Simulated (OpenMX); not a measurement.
# PtS2 (P-3m1) in OpenMX: reference runs

Aim: a first look at PtS2 with PBE, on the cell as given and on a disturbed one.

Program: OpenMX 3.8.5. These are calculated values, not measurements. Logs are shortened: lines on timing, memory, paths and dates and some standing lists are left out, and cuts for length are marked.

### 1 The structure

The structure is trigonal, space group P-3m1 (No. 164). Conventional cell: a = 3.543 Å, b = 3.543 Å, c = 5.039 Å, α = 90.00°, β = 90.00°, γ = 120.00°. Around Pt (site symmetry -3m) lie 6 S at 2.34 Å. S (site symmetry 3m) has 3 Pt at 2.34 Å as nearest neighbours.

### 2 Single point, PBE

The input, PtS2.dat:

```
System.CurrrentDirectory             ./
System.Name                          PtS2
DATA.PATH                            ./DFT_DATA13
level.of.stdout                      1
level.of.fileout                     1
Species.Number                       2
<Definition.of.Atomic.Species
  Pt  Pt7.0-s3p2d2f1         Pt_PBE13
  S   S7.0-s2p2d1f1          S_PBE13
Definition.of.Atomic.Species>

Atoms.Number                         3
Atoms.SpeciesAndCoordinates.Unit     FRAC
<Atoms.SpeciesAndCoordinates
    1  Pt    0.0000000000    0.0000000000    0.0000000000   8.000  8.000
    2  S     0.6666666667    0.3333333333    0.7730000000   3.000  3.000
    3  S     0.3333333333    0.6666666667    0.2270000000   3.000  3.000
Atoms.SpeciesAndCoordinates>

Atoms.UnitVectors.Unit               Ang
<Atoms.UnitVectors
     3.5432000000    0.0000000000    0.0000000000
    -1.7716000000    3.0685012107    0.0000000000
     0.0000000000    0.0000000000    5.0388000000
Atoms.UnitVectors>

scf.XcType                           GGA-PBE
scf.SpinPolarization                 off
scf.ElectronicTemperature            580.226
scf.energycutoff                     400.0
scf.maxIter                          100
scf.EigenvalueSolver                 band
scf.Kgrid                            9 9 5
scf.Mixing.Type                      rmm-diisk
scf.Init.Mixing.Weight               0.05
scf.Min.Mixing.Weight                0.001
scf.Max.Mixing.Weight                0.3
scf.Mixing.History                   25
scf.Mixing.StartPulay                8
scf.criterion                        1.0e-8
scf.stress.tensor                    on
MD.Type                              nomd
```

Potentials or basis: OpenMX 2013 PBE set, Pt7.0-s3p2d2f1, S7.0-s2p2d1f1, grid cutoff 400 Ry.

Run with:

```console
$ openmx PtS2.dat -nt 1 > PtS2.std
```

PtS2.out:

```text
Required cutoff energy (Ryd) for 3D-grids = 400.0000
      Used cutoff energy (Ryd) for 3D-grids = 380.4122, 380.4122, 391.8775
  Num. of grids of a-, b-, and c-axes = 36, 36, 60

  Num.Grid1.    36
  Num.Grid2.    36
  Num.Grid3.    60

  Cell_Volume =    369.696717264972 (Bohr^3)
  GridVol     =      0.004754330212 (Bohr^3)
  Cell vectors (bohr) of the grid cell (gtv)
    gtv_a =  0.185991031187,  0.000000000000,  0.000000000000
    gtv_b = -0.092995515594,  0.161072957885,  0.000000000000
    gtv_c =  0.000000000000,  0.000000000000,  0.158699188521
    |gtv_a| =  0.185991031187
    |gtv_b| =  0.185991031188
    |gtv_c| =  0.158699188521

***********************************************************

***********************************************************
                  SCF history at MD= 1
***********************************************************

   SCF=   1  NormRD=  1.000000000000  Uele= -20.807785844486
   SCF=   2  NormRD=  2.162923014569  Uele= -21.028706967014
   SCF=   3  NormRD=  2.112605781934  Uele= -21.051914140360
   SCF=   4  NormRD=  1.107311363393  Uele= -21.552008647168
   SCF=   5  NormRD=  0.633768443364  Uele= -21.794352822765
   SCF=   6  NormRD=  0.434668312740  Uele= -21.819959211482
   SCF=   7  NormRD=  0.306038757105  Uele= -21.815617402006
   SCF=   8  NormRD=  0.215550500947  Uele= -21.811941458628
   SCF=   9  NormRD=  0.005377883324  Uele= -21.799520868549
   SCF=  10  NormRD=  0.002990763483  Uele= -21.794748536743
   SCF=  11  NormRD=  0.002320469994  Uele= -21.797390242061
   SCF=  12  NormRD=  0.000298610653  Uele= -21.796108418413
   SCF=  13  NormRD=  0.000016050807  Uele= -21.796142792016
   SCF=  14  NormRD=  0.000002642417  Uele= -21.796131355767
   SCF=  15  NormRD=  0.000000714321  Uele= -21.796132391913
   SCF=  16  NormRD=  0.000000235600  Uele= -21.796132671796
   SCF=  17  NormRD=  0.000000005337  Uele= -21.796132695347
   SCF=  18  NormRD=  0.000000000439  Uele= -21.796132695861

***********************************************************
        Total energy (Hartree) at MD = 1
***********************************************************

  Uele.        -21.796132695861

  Ukin.         41.795674003369
  UH0.       -1271.823906304426
  UH1.           0.028651566818
  Una.         -31.841445743463
  Unl.         -11.072930671090
  Uxc0.         -9.686794757216
  Uxc1.         -9.686794757216
  Ucore.      1179.625011544857
  Uhub.          0.000000000000
  Ucs.           0.000000000000
  Uzs.           0.000000000000
  Uzo.           0.000000000000
  Uef.           0.000000000000
  UvdW           0.000000000000
  Utot.       -112.662535118366

  Note:
[... 19 lines left out ...]
  (see also PRB 72, 045121(2005) for the energy contributions)

  Chemical potential (Hartree)      -0.167357649916

***********************************************************
           Eigenvalues (Hartree) of SCF KS-eq.
***********************************************************

   Chemical Potential (Hatree) =  -0.16735764991608
   Number of States            =  28.00000000000003
   Eigenvalues
              Up-spin           Down-spin

   kloop=0
   k1=  -0.44444 k2=  -0.44445 k3=  -0.40000

    1   -2.17228608820577  -2.17228608820577
    2   -2.17155909373755  -2.17155909373755
    3   -2.16207473011044  -2.16207473011044
    4   -0.68515349048532  -0.68515349048532
    5   -0.66937447532334  -0.66937447532334
    6   -0.46619833804532  -0.46619833804532
[... 12 lines left out ...]
   19    0.12706774198603   0.12706774198603
   20    0.16493616208507   0.16493616208507
   [... 46 higher levels ...]

   kloop=1
   k1=  -0.44444 k2=  -0.44445 k3=  -0.20000

    1   -2.17228759994735  -2.17228759994735
    2   -2.17155890120827  -2.17155890120827
    3   -2.16207792083606  -2.16207792083606
    4   -0.68378109558457  -0.68378109558457
    5   -0.67241518492435  -0.67241518492435
    6   -0.46189506532764  -0.46189506532764
[... 12 lines left out ...]
   19    0.12291422880236   0.12291422880236
   20    0.17638907337303   0.17638907337303
   [... 46 higher levels ...]

   [... 200 further k-points ...]

   kloop=202
   k1=   0.00000 k2=  -0.00000 k3=   0.00000

    1   -2.17118840172176  -2.17118840172176
    2   -2.17117422214828  -2.17117422214828
    3   -2.16220034000596  -2.16220034000596
    4   -0.75779039464746  -0.75779039464746
    5   -0.63872205718313  -0.63872205718313
    6   -0.44689722400600  -0.44689722400600
[... 12 lines left out ...]
   19    0.10470069382165   0.10470069382165
   20    0.10475377734880   0.10475377734880
   [... 46 higher levels ...]

***********************************************************
                   Mulliken populations
***********************************************************

  Total spin moment (muB)   0.000000000

                    Up spin      Down spin     Sum           Diff
      1   Pt      7.828935421  7.828935421  15.657870843   0.000000000
      2    S      3.085532289  3.085532289   6.171064579   0.000000000
      3    S      3.085532289  3.085532289   6.171064579   0.000000000

 Sum of MulP: up   =    14.00000 down          =    14.00000
              total=    28.00000 ideal(neutral)=    28.00000

  Decomposed Mulliken populations

    1   Pt          Up spin      Down spin     Sum           Diff
            multiple
  s           0    0.163017855  0.163017855   0.326035709   0.000000000
   sum over m      0.163017855  0.163017855   0.326035709   0.000000000
  s           1    0.010200944  0.010200944   0.020401888   0.000000000
   sum over m      0.010200944  0.010200944   0.020401888   0.000000000
  s           2   -0.000127637 -0.000127637  -0.000255275   0.000000000
   sum over m     -0.000127637 -0.000127637  -0.000255275   0.000000000
   sum over m+mul  0.173091161  0.173091161   0.346182322   0.000000000
  px          0    0.995200530  0.995200530   1.990401061   0.000000000
  py          0    0.995173526  0.995173526   1.990347052   0.000000000
  pz          0    0.995617270  0.995617270   1.991234540   0.000000000
   sum over m      2.985991326  2.985991326   5.971982652   0.000000000
  px          1    0.139954035  0.139954035   0.279908069   0.000000000
  py          1    0.140070546  0.140070546   0.280141092   0.000000000
  pz          1    0.121279861  0.121279861   0.242559723   0.000000000
   sum over m      0.401304442  0.401304442   0.802608884   0.000000000
   sum over m+mul  3.387295768  3.387295768   6.774591536   0.000000000
  d3z^2-r^2   0    0.939618871  0.939618871   1.879237743   0.000000000
  dx^2-y^2    0    0.818967483  0.818967483   1.637934966   0.000000000
  dxy         0    0.819204306  0.819204306   1.638408611   0.000000000
  dxz         0    0.774208661  0.774208661   1.548417322   0.000000000
  dyz         0    0.774220684  0.774220684   1.548441369   0.000000000
   sum over m      4.126220005  4.126220005   8.252440010   0.000000000
  d3z^2-r^2   1    0.004758160  0.004758160   0.009516320   0.000000000
  dx^2-y^2    1    0.001980816  0.001980816   0.003961633   0.000000000
  dxy         1    0.001917014  0.001917014   0.003834028   0.000000000
  dxz         1    0.010558076  0.010558076   0.021116153   0.000000000
  dyz         1    0.010557679  0.010557679   0.021115359   0.000000000
   sum over m      0.029771747  0.029771747   0.059543493   0.000000000
   sum over m+mul  4.155991752  4.155991752   8.311983503   0.000000000
  f5z^2-3r^2  0    0.009788154  0.009788154   0.019576309   0.000000000
  f5xz^2-xr^2 0    0.014413831  0.014413831   0.028827662   0.000000000
  f5yz^2-yr^2 0    0.014411126  0.014411126   0.028822253   0.000000000
  fzx^2-zy^2  0    0.018597523  0.018597523   0.037195045   0.000000000
  fxyz        0    0.018614643  0.018614643   0.037229285   0.000000000
  fx^3-3*xy^2 0    0.017719181  0.017719181   0.035438362   0.000000000
  f3yx^2-y^3  0    0.019012283  0.019012283   0.038024566   0.000000000
   sum over m      0.112556741  0.112556741   0.225113481   0.000000000
   sum over m+mul  0.112556741  0.112556741   0.225113481   0.000000000

    2    S          Up spin      Down spin     Sum           Diff
            multiple
  s           0    0.927830180  0.927830180   1.855660360   0.000000000
   sum over m      0.927830180  0.927830180   1.855660360   0.000000000
  s           1    0.003172233  0.003172233   0.006344465   0.000000000
   sum over m      0.003172233  0.003172233   0.006344465   0.000000000
   sum over m+mul  0.931002413  0.931002413   1.862004825   0.000000000
  px          0    0.663472971  0.663472971   1.326945943   0.000000000
  py          0    0.663462645  0.663462645   1.326925290   0.000000000
  pz          0    0.730418536  0.730418536   1.460837072   0.000000000
   sum over m      2.057354153  2.057354153   4.114708306   0.000000000
  px          1    0.002018810  0.002018810   0.004037619   0.000000000
  py          1    0.001992477  0.001992477   0.003984954   0.000000000
  pz          1    0.003437405  0.003437405   0.006874810   0.000000000
   sum over m      0.007448692  0.007448692   0.014897384   0.000000000
   sum over m+mul  2.064802845  2.064802845   4.129605689   0.000000000
  d3z^2-r^2   0    0.020714345  0.020714345   0.041428690   0.000000000
  dx^2-y^2    0    0.027178800  0.027178800   0.054357601   0.000000000
  dxy         0    0.027174159  0.027174159   0.054348319   0.000000000
  dxz         0    0.024362952  0.024362952   0.048725904   0.000000000
  dyz         0    0.024355009  0.024355009   0.048710018   0.000000000
   sum over m      0.123785266  0.123785266   0.247570532   0.000000000
   sum over m+mul  0.123785266  0.123785266   0.247570532   0.000000000
  f5z^2-3r^2  0    0.000548056  0.000548056   0.001096113   0.000000000
  f5xz^2-xr^2 0   -0.009245205 -0.009245205  -0.018490411   0.000000000
  f5yz^2-yr^2 0   -0.009247153 -0.009247153  -0.018494306   0.000000000
  fzx^2-zy^2  0   -0.003610006 -0.003610006  -0.007220012   0.000000000
  fxyz        0   -0.003606493 -0.003606493  -0.007212986   0.000000000
  fx^3-3*xy^2 0   -0.009145273 -0.009145273  -0.018290546   0.000000000
  f3yx^2-y^3  0    0.000247840  0.000247840   0.000495681   0.000000000
   sum over m     -0.034058234 -0.034058234  -0.068116468   0.000000000
   sum over m+mul -0.034058234 -0.034058234  -0.068116468   0.000000000

    3    S          Up spin      Down spin     Sum           Diff
            multiple
  s           0    0.927830180  0.927830180   1.855660360   0.000000000
   sum over m      0.927830180  0.927830180   1.855660360   0.000000000
  s           1    0.003172233  0.003172233   0.006344465   0.000000000
   sum over m      0.003172233  0.003172233   0.006344465   0.000000000
   sum over m+mul  0.931002413  0.931002413   1.862004825   0.000000000
  px          0    0.663472971  0.663472971   1.326945943   0.000000000
  py          0    0.663462645  0.663462645   1.326925290   0.000000000
  pz          0    0.730418536  0.730418536   1.460837072   0.000000000
   sum over m      2.057354153  2.057354153   4.114708305   0.000000000
  px          1    0.002018810  0.002018810   0.004037619   0.000000000
  py          1    0.001992477  0.001992477   0.003984954   0.000000000
  pz          1    0.003437405  0.003437405   0.006874810   0.000000000
   sum over m      0.007448692  0.007448692   0.014897384   0.000000000
   sum over m+mul  2.064802845  2.064802845   4.129605689   0.000000000
  d3z^2-r^2   0    0.020714345  0.020714345   0.041428690   0.000000000
  dx^2-y^2    0    0.027178800  0.027178800   0.054357601   0.000000000
  dxy         0    0.027174159  0.027174159   0.054348319   0.000000000
  dxz         0    0.024362952  0.024362952   0.048725904   0.000000000
  dyz         0    0.024355009  0.024355009   0.048710018   0.000000000
   sum over m      0.123785266  0.123785266   0.247570532   0.000000000
   sum over m+mul  0.123785266  0.123785266   0.247570532   0.000000000
  f5z^2-3r^2  0    0.000548056  0.000548056   0.001096113   0.000000000
  f5xz^2-xr^2 0   -0.009245205 -0.009245205  -0.018490411   0.000000000
  f5yz^2-yr^2 0   -0.009247153 -0.009247153  -0.018494306   0.000000000
  fzx^2-zy^2  0   -0.003610006 -0.003610006  -0.007220012   0.000000000
  fxyz        0   -0.003606493 -0.003606493  -0.007212986   0.000000000
  fx^3-3*xy^2 0   -0.009145273 -0.009145273  -0.018290546   0.000000000
  f3yx^2-y^3  0    0.000247840  0.000247840   0.000495681   0.000000000
   sum over m     -0.034058234 -0.034058234  -0.068116468   0.000000000
   sum over m+mul -0.034058234 -0.034058234  -0.068116468   0.000000000

***********************************************************
       xyz-coordinates (Ang) and forces (Hartree/Bohr)
***********************************************************

<coordinates.forces
  3
    1    Pt     0.00000   0.00000   0.00000  -0.000000000097  0.000000000000  0.000000000002
    2     S     1.77160   1.02283   3.89499  -0.000125250366  0.000139890160 -0.031495236889
    3     S    -0.00000   2.04567   1.14381   0.000125250462 -0.000139890160  0.031495236890
coordinates.forces>

***********************************************************
       Fractional coordinates of the final structure
***********************************************************

     1     Pt     0.00000000000000   0.00000000000000   0.00000000000000
     2      S     0.66666666670000   0.33333333330000   0.77300000000000
     3      S     0.33333333330000   0.66666666670000   0.22700000000000
```

Wall time 2.4 min (1 thread of Arm Neoverse V2, shared host); peak memory 0.94 GiB.

Results:

```
Free energy            : -3065.7038 eV
Pressure               : 14.5 GPa
Largest force          : 1.620 eV/Å
Band gap on the k mesh : 1.02 eV, indirect (least direct gap 1.07 eV)
Mulliken charges       : Pt +0.34; S -0.17 e
```

Forces on the atoms (eV/Å):
```
Pt   0.000  0.000  0.000
S   -0.006  0.007 -1.620
S    0.006 -0.007  1.620
```

Caveat: Mulliken charges move with the basis; spin-orbit coupling is left out, which moves the levels of the heavy elements; an odd mesh through Γ misses points on the zone boundary, where band edges often lie; the basis of atomic orbitals isn't converged, which shifts pressures, moduli and gaps; forces of over 1 eV/Å show positions far from the minimum, so gaps and moduli don't describe the material at rest.

(Part 1 of 2 ends here.)
